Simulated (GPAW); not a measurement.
# ZrO2 (Fm-3m) in GPAW: settings compared, part 3 of 3

GPAW 26.7.0. The steps go on from the part before.

## 4. Equation of state, revPBE+D3

run.py

```python
from ase.calculators.mixing import SumCalculator
from ase.eos import EquationOfState
from ase.io import Trajectory, read
from ase.units import GPa
from dftd3.ase import DFTD3
from gpaw import GPAW, PW

atoms = read('POSCAR')

traj = Trajectory('eos.traj', 'w')
volumes, energies = [], []
for x in [0.94, 0.96, 0.98, 1.0, 1.02, 1.04, 1.06]:
    a = atoms.copy()
    a.set_cell(atoms.cell * x**(1 / 3), scale_atoms=True)
    calc = GPAW(mode=PW(800),
                xc='revPBE',
                kpts={'size': (7, 7, 7), 'gamma': True},
                occupations={'name': 'fermi-dirac', 'width': 0.05},
                nbands=24,
                convergence={'density': 1e-05, 'energy': 1e-05},
                maxiter=150,
                txt=f'eos-{x:.2f}.txt')
    a.calc = SumCalculator([calc, DFTD3(method='revpbe', damping='d3zero')])
    energies.append(a.get_potential_energy())
    volumes.append(a.get_volume())
    p = -a.get_stress()[:3].mean() / GPa
    calc.write(f'eos-{x:.2f}.gpw')
    traj.write(a)
    print(f'{x:.2f} {volumes[-1]:10.4f} A^3 {energies[-1]:14.6f} eV {p:9.3f} GPa', flush=True)

v0, e0, B = EquationOfState(volumes, energies, eos='birchmurnaghan').fit()
print(f'V0 = {v0:.4f} A^3, E0 = {e0:.6f} eV, B0 = {B / GPa:.2f} GPa')
```

POSCAR

```
ZrO2
1.0
    0.0000000000      2.5450727058      2.5450727058
    2.5450727058      0.0000000000      2.5450727058
    2.5450727058      2.5450727058      0.0000000000
Zr O
1 2
Direct
    0.0000000000      0.0000000000      0.0000000000
    0.7500000000      0.7500000000      0.7500000000
    0.2500000000      0.2500000000      0.2500000000
```

Potentials or basis: the program's PAW data sets (release 1.2.1) made for this functional, pw.

Started as:

```
$ OMP_NUM_THREADS=1 python run.py
```

Output:

```text
__  _  _
 | _ |_)|_||  |
 |__||  | ||/\| - 26.7.0

Input parameters:
  mode=PW(ecut=800.0),
  convergence={'density': 1e-05, 'energy': 1e-05},
  kpts=MonkhorstPack(size=(7, 7, 7), gamma=True),
  maxiter=150,
  nbands=24,
  occupations=Occupations(name='fermi-dirac', width=0.05),
  xc=XC(name='revPBE')

Diagonalizing LCAO Hamiltonian
Converting LCAO to pw mode

                   O

           O

       Zr

Atoms  # Å, Bohr magnetons
|   | symbol |        x |        y |        z |    initial magnetic moments |
|---|--------|----------|----------|----------|-----------------------------|
| 0 |     Zr | 0.000000 | 0.000000 | 0.000000 | ( 0.0000,  0.0000,  0.0000) |
| 1 |      O | 3.739677 | 3.739677 | 3.739677 | ( 0.0000,  0.0000,  0.0000) |
| 2 |      O | 1.246559 | 1.246559 | 1.246559 | ( 0.0000,  0.0000,  0.0000) |

Unit cell  # Å
| periodic |        x |        y |        z |  lengths |    angles |
|----------|----------|----------|----------|----------|-----------|
|      yes | 0.000000 | 2.493118 | 2.493118 | 3.525801 | 60.000000 |
|      yes | 2.493118 | 0.000000 | 2.493118 | 3.525801 | 60.000000 |
|      yes | 2.493118 | 2.493118 | 0.000000 | 3.525801 | 60.000000 |

Number of symmetries: 48
Symmetry operations  # r_c * U_cc + t_c -> r_c
|    | kind |            matrix            |
|----|------|------------------------------|
|  0 |  σ   |  1, 0, 0,  1, 0,-1,  1,-1, 0 |
|  1 |  C2  |  1, 0, 0,  1,-1, 0,  1, 0,-1 |
|  2 |  E   |  1, 0, 0,  0, 1, 0,  0, 0, 1 |
|  3 |  σ   |  1, 0, 0,  0, 0, 1,  0, 1, 0 |
|  4 |  C4  |  1, 0,-1,  1, 0, 0,  1,-1, 0 |
|  5 |  S6  |  1, 0,-1,  1,-1, 0,  1, 0, 0 |
|  6 |  σ   |  1, 0,-1,  0, 1,-1,  0, 0,-1 |
|  7 |  C3  |  1, 0,-1,  0, 0,-1,  0, 1,-1 |
|  8 |  S6  |  1,-1, 0,  1, 0, 0,  1, 0,-1 |
|  9 |  C4  |  1,-1, 0,  1, 0,-1,  1, 0, 0 |
| 10 |  C3  |  1,-1, 0,  0,-1, 1,  0,-1, 0 |
| 11 |  σ   |  1,-1, 0,  0,-1, 0,  0,-1, 1 |
| 12 |  σ   |  0, 1, 0,  1, 0, 0,  0, 0, 1 |
| 13 |  C4  |  0, 1, 0,  0, 1,-1, -1, 1, 0 |
| 14 |  C3  |  0, 1, 0,  0, 0, 1,  1, 0, 0 |
| 15 |  S6  |  0, 1, 0, -1, 1, 0,  0, 1,-1 |
| 16 |  C2  |  0, 1,-1,  1, 0,-1,  0, 0,-1 |
| 17 |  σ   |  0, 1,-1,  0, 1, 0, -1, 1, 0 |
| 18 |  S4  |  0, 1,-1,  0, 0,-1,  1, 0,-1 |
| 19 |  C4  |  0, 1,-1, -1, 1, 0,  0, 1, 0 |
| 20 |  C3  |  0, 0, 1,  1, 0, 0,  0, 1, 0 |
| 21 |  σ   |  0, 0, 1,  0, 1, 0,  1, 0, 0 |
| 22 |  S6  |  0, 0, 1,  0,-1, 1, -1, 0, 1 |
| 23 |  C4  |  0, 0, 1, -1, 0, 1,  0,-1, 1 |
| 24 |  S4  |  0, 0,-1,  1, 0,-1,  0, 1,-1 |
| 25 |  C3  |  0, 0,-1,  0, 1,-1,  1, 0,-1 |
| 26 |  C2  |  0, 0,-1,  0,-1, 0, -1, 0, 0 |
| 27 |  S6  |  0, 0,-1, -1, 0, 0,  0,-1, 0 |
| 28 |  S4  |  0,-1, 1,  1,-1, 0,  0,-1, 0 |
| 29 |  C4  |  0,-1, 1,  0, 0, 1, -1, 0, 1 |
| 30 |  C2  |  0,-1, 1,  0,-1, 0,  1,-1, 0 |
| 31 |  σ   |  0,-1, 1, -1, 0, 1,  0, 0, 1 |
| 32 |  C3  |  0,-1, 0,  1,-1, 0,  0,-1, 1 |
| 33 |  S6  |  0,-1, 0,  0, 0,-1, -1, 0, 0 |
| 34 |  S4  |  0,-1, 0,  0,-1, 1,  1,-1, 0 |
| 35 |  C2  |  0,-1, 0, -1, 0, 0,  0, 0,-1 |
| 36 |  C2  | -1, 1, 0,  0, 1, 0,  0, 1,-1 |
| 37 |  S6  | -1, 1, 0,  0, 1,-1,  0, 1, 0 |
| 38 |  S4  | -1, 1, 0, -1, 0, 1, -1, 0, 0 |
| 39 |  C3  | -1, 1, 0, -1, 0, 0, -1, 0, 1 |
| 40 |  S6  | -1, 0, 1,  0, 0, 1,  0,-1, 1 |
| 41 |  C2  | -1, 0, 1,  0,-1, 1,  0, 0, 1 |
| 42 |  C3  | -1, 0, 1, -1, 1, 0, -1, 0, 0 |
| 43 |  S4  | -1, 0, 1, -1, 0, 0, -1, 1, 0 |
| 44 |  C2  | -1, 0, 0,  0, 0,-1,  0,-1, 0 |
| 45 |  i   | -1, 0, 0,  0,-1, 0,  0, 0,-1 |
| 46 |  σ   | -1, 0, 0, -1, 1, 0, -1, 0, 1 |
| 47 |  C2  | -1, 0, 0, -1, 0, 1, -1, 1, 0 |

BZ-sampling:
  Number of BZ points: 343
  Number of IBZ points: 20

  Monkhorst-Pack size: [7, 7, 7]
  Monkhorst-Pack shift: [0, 0, 0]

K-points  # in reciprocal-cell coordinates
|     |                                coordinates |     weight |
|-----|--------------------------------------------|------------|
|   0 | (  0.00000000,   0.00000000,   0.00000000) | 0.00291545 |
|   1 | (  0.14285714,   0.14285714,   0.00000000) | 0.01749271 |
|   2 | (  0.14285714,   0.14285714,   0.14285714) | 0.02332362 |
|   3 | (  0.28571429,   0.14285714,   0.14285714) | 0.03498542 |
|   4 | (  0.28571429,   0.28571429,   0.00000000) | 0.01749271 |
|   5 | (  0.28571429,   0.28571429,   0.14285714) | 0.06997085 |
|   6 | (  0.28571429,   0.28571429,   0.28571429) | 0.02332362 |
|   7 | (  0.42857143,  -0.28571429,  -0.28571429) | 0.03498542 |
|   8 | (  0.42857143,   0.28571429,  -0.42857143) | 0.13994169 |
|   9 | (  0.42857143,   0.28571429,  -0.28571429) | 0.06997085 |
| ... |                                            |            |
|  19 | (  0.42857143,   0.42857143,   0.42857143) | 0.02332362 |

Plane wave coefficients: 1639
Cutoff: 800.0 eV

Spin-components: 1 (collinear spins)
Bands:           24
Projectors:      16
Spin-degeneracy: 2
Datatype:        complex128

Parallelization:
  kpt:    1
  domain: 1
  band:   1

Density:
  Valence electrons: 24.0
  Components: 1
  Grid points: [24 24 24]
  Charge: 0.0  # |e|

Potential:
  Grid points: [24 24 24]

species:
  Zr:
    name:    Zirconium
    Z:       40.0
    valence: 12
    core:    28
    charge:  0.0  # [|e|]
    compensation charges:
      type: gauss
      rc: 0.40  # [Å]
      lmax: 2
    cutoffs:
      filter: 2.39  # [Å]
      core: 1.59  # [Å]
    projectors
    | kind |    occ | energy [eV] | rcut [Å] |
    |------|--------|-------------|----------|
    |   4s |  2.000 |     -54.468 |    1.323 |
    |   5s |  2.000 |      -4.393 |    1.323 |
    |   4p |  6.000 |     -32.460 |    1.334 |
    |   5p |  0.000 |      -1.451 |    1.334 |
    |   4d |  2.000 |      -3.567 |    1.244 |
    |    d |        |      23.644 |    1.244 |

    Using partial waves for Zr as LCAO basis

  O:
    name:    Oxygen
    Z:       8.0
    valence: 6
    core:    2
    charge:  0.0  # [|e|]
    compensation charges:
      type: gauss
      rc: 0.21  # [Å]
      lmax: 2
    cutoffs:
      filter: 1.17  # [Å]
      core: 0.83  # [Å]
    projectors
    | kind |    occ | energy [eV] | rcut [Å] |
    |------|--------|-------------|----------|
    |   2s |  2.000 |     -23.998 |    0.688 |
    |   2p |  4.000 |      -8.969 |    0.598 |
    |    s |        |       3.214 |    0.688 |
    |    p |        |      18.243 |    0.598 |
    |    d |        |       0.000 |    0.619 |

    Using partial waves for O as LCAO basis

Reference energy: -101983.671352  # eV

eigensolver:
  PPCG
  Converge bands: occupied
  niter=2

density mixing:
  MSR1-Mixer
  Pratt-step length: 0.05
  Maximum mixing coefficient: 0.75
  Old densities: 10
  SVD Regularization: 0.005
  Good broyden scale: 1.0
  Trust region scale: 1.0
  Backstep threshold: 4.0
  History deletion threshold: 6.0
  Fourier metric: weight=20.0, sigma=0.015

occupation numbers:
  Fermi-Dirac:
    width: 0.0500  # eV

poisson solver:
  ecut: 6400.0  # eV

xc functional:
  name: revPBE with 2 nearest neighbor stencil

convergence criteria:
- Maximum integral of absolute [dens]ity change: 1e-05 electrons / valence electron
- Maximum [total energy] change in last 3 cyles: 1e-05 eV / valence electron
- Maximum integral of absolute [eigenst]ate change: 4e-08 eV^2 / valence electron
maximum number of iterations: 150

SCF iterations
|iter     | |      energy | eigst |  dens |
|---------|-|-------------|-------|-------|
|iter:   1| |  -30.705107 | +0.10 |       |
|iter:   2| |  -29.568741 | -1.66 | -0.81 |
|iter:   3| |  -26.642775 | -0.79 | -0.86 |
|iter:   4| |  -26.645944 | -2.63 | -1.47 |
|iter:   5| |  -26.663065 | -2.89 | -1.72 |
|iter:   6| |  -26.662870 | -4.39 | -2.80 |
|iter:   7| |  -26.662914c| -5.76 | -3.33 |
|iter:   8| |  -26.662925c| -6.52 | -3.72 |
|iter:   9| |  -26.662925c| -8.33c| -4.69 |
|iter:  10| |  -26.662925c| -7.77c| -5.17c|

Converged in 10 steps
Energy contributions relative to reference atoms: (reference = -101983.671352)

Energy contributions:
  Kinetic:          37.416920
  Coulomb:         -38.930368
  Zero:              0.617635
  External:          0.000000
  Xc:              -25.767111
  Entropy:          -0.000000
  Spinorbit:         0.000000
  ----------------------------
  Free energy:     -26.662925
  Extrapolated:    -26.662925

dipole moment: (-18.207181, -18.207181, -18.207181)  # |e|*Ang

Fermi level: 9.957
Eigenvalues  # (at kpt = [0.000, 0.000, 0.000])
| band index |      eig [eV] | occ [0-2] |
|------------|---------------|-----------|
|          0 |       -38.845 |     2.000 |
|        ... |               |           |
|          4 |        -9.506 |     2.000 |
|          5 |        -6.745 |     2.000 |
|          6 |         3.449 |     2.000 |
|          7 |         3.449 |     2.000 |
|          8 |         3.449 |     2.000 |
|          9 |         8.472 |     2.000 |
[... 8 lines left out ...]
|         18 |        24.038 |     0.000 |
|         19 |        24.038 |     0.000 |
|        ... |               |           |
|         23 |        33.707 |     0.000 |

Gap: 3.643 eV
Transition (v -> c):
  (s=0, k=15, n=11, [0.43, 0.43, -0.14]) -> (s=0, k=0, n=12, [0.00, 0.00, 0.00])
Direct/indirect transitions are different
Direct gap: 4.099 eV
Transition at: (s=0, k=0, n=11, [0.00, 0.00, 0.00])

Stress tensor  # eV/Ang^3
|         x |         y |         z |
|-----------|-----------|-----------|
| -0.144213 |  0.000000 | -0.000000 |
|  0.000000 | -0.144213 | -0.000000 |
| -0.000000 | -0.000000 | -0.144213 |

# Writing to eos-0.94.gpw (mode='')
```

What came out:

- Equilibrium volume: 10.99 Å³/atom
- Bulk modulus: 232 GPa
- Pressure derivative of the bulk modulus: 4.4

Energy against volume, from the lowest point:
| volume (Å³/atom) | energy (meV/atom) |
| --- | --- |
| 10.331 | 32.27 |
| 10.551 | 13.87 |
| 10.770 | 3.37 |
| 10.990 | 0.00 |
| 11.210 | 3.04 |
| 11.430 | 11.82 |
| 11.650 | 25.71 |

## 5. The runs side by side

```tsv
level	potentials or basis	V0 of scaled cells (Å³/atom)	B0 (GPa)
r2SCAN+D3(BJ)	GPAW PAW data sets (gpaw-data 1.2.1), pw	-	-
AM05	PAW data sets generated in the run's folder for this functional, pw	10.75	253
revPBE+D3	the program's PAW data sets (release 1.2.1) made for this functional, pw	10.99	232
```

Alike in all rows: task equation of state; no spin polarisation; cell as given; k mesh 7 × 7 × 7; cutoff (eV) 800; smearing fermi-dirac 0.05 eV.

Caveats: the PAW data sets were made with another functional, which shifts forces and pressure a little (some runs).

Total energies depend on the potentials used, so only differences within one code and one set of settings carry meaning.
